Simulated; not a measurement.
An input for the program (CuI (Marshite)):

File input.yaml:

```yaml
crystal:
  lattice:
    - [0.0, 3.0315, 3.0315]
    - [3.0315, 0.0, 3.0315]
    - [3.0315, 3.0315, 0.0]
  atoms:
    - { symbol: I, position: [-0.007974, -0.001521, 0.015928] }
    - { symbol: Cu, position: [0.725814, 0.740051, 0.755709] }
kpoints:
  mp_grid: { grid: [8, 8, 8] }
scf:
  occupations: { method: fixed }
hamiltonian:
  xc: pbesol
  dispersion: d3bjatm
  pseudopotentials:
    kind: all_electron
    lapw: { basis_error: 0.0005, muffin_tin_radii: { Cu: 0.9, I: 0.9 } }
  hubbard:
    sites: [{ species: Cu, l: d, u_eff: 2 }]
    double_counting: fll
    projectors: ortho-atomic
output:
  forces: true
  stress: true
  eigenvalues: true
  hubbard: {}
  xc_energy_on_converged_density: [pbe, lda, pbesol]
```

Potentials or basis: all-electron LAPW, scalar-relativistic.

Command:

```sh
$ dft run input.yaml --threads 1 --pin off --max-ram 2560MiB --backend cpu --events-out ev --progress --plain --runs-dir out
```

Q: Does this run start?

A: The run stopped without a result. It printed:

Output:

```text
[... 14 lines left out ...]
Error: memory limit exceeded: the `scf loop` phase needs 3.23 GiB against the run's memory maximum of 2.50 GiB; largest carriers: full-potential basis 1.99 GiB, wavefunctions 0.45 GiB, unmodelled-tail allowance 0.28 GiB, full-potential states 0.20 GiB, full-potential band sums 0.10 GiB; a smaller basis.ecutwfc or, where none is typed, a larger hamiltonian.pseudopotentials.lapw.basis_error lowers the `full-potential` rows, and so do fewer k-points and bands; a later phase of this entry needs more than this one; wavefunction blocks cannot be spilled: the DFT+U terms tabulate every k-point at once
with nothing else changed it takes a maximum of at least 3.23 GiB, with nothing to spare, and 3.56 GiB leaves up to a tenth: --max-ram 3.56GiB where that set the maximum, else more of the term that did, and with no share typed, where 3.56 GiB is over 0.88 of the host's memory or its container's li
```

Cost: the run behind this (2 atoms in its input) lasted 1 s of wall time on one thread of AMD EPYC 9R45 (Zen 5). The machine was shared, and the program was a development build.
